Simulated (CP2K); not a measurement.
Runs of CP2K 2026.2 on AlP. Symmetry: F-43m, No. 216, cubic system. The conventional cell has a = 5.451 Å, b = 5.451 Å, c = 5.451 Å, α = 90.00°, β = 90.00°, γ = 90.00°. P (site symmetry -43m) is surrounded by 4 Al at 2.36 Å. Al (site symmetry -43m) has 4 P at 2.36 Å as nearest neighbours. 

| level | D3 from the s-dftd3 library (D3_REFERENCE_CODE) | cutoff radius of the dispersion sum (A) | gap on the mesh (eV) | pressure (GPa) |
| --- | --- | --- | --- | --- |
| RPBE+D3(BJ) | yes | 20 | 1.74 | -7.5 |
| RPBE+D3 | yes | 20 | 1.74 | (a) |
| RPBE | - | - | 1.74 | 3.2 |
| RPBE+D4 | - | 20 | 1.74 | (b) |
| RPBE+D3(BJ)+ATM | yes | 20 | 1.74 | -7.3 |

Alike in all rows: task single point; potentials or basis POTENTIAL_UZH P GTH-PBE-q5, Al GTH-PBE-q3; TZVP-MOLOPT-PBE-GTH basis; no spin polarisation; cell as given; k mesh 8 × 8 × 8; smearing fermi-dirac 0.05 eV.

Q: Estimate the missing entries.

A: (a) 0.3; (b) -2.6.

Caveats: the potentials were made for another functional, which shifts forces and pressure; the basis of atomic orbitals isn't converged, which shifts pressures, moduli and gaps.

A k mesh can miss the band edges.

Timing: 5 timed runs behind this (inputs of 2 atoms) took 23 to 34 s of wall time each (median 23 s), on one thread of Intel Xeon 6975P-C (Granite Rapids). For example: RPBE+D4 single point, 23 s; RPBE single point, 23 s; RPBE+D3(BJ) single point, 23 s; RPBE+D3 single point, 25 s. This isn't a like-for-like benchmark. The hosts were shared, so the times are rough.
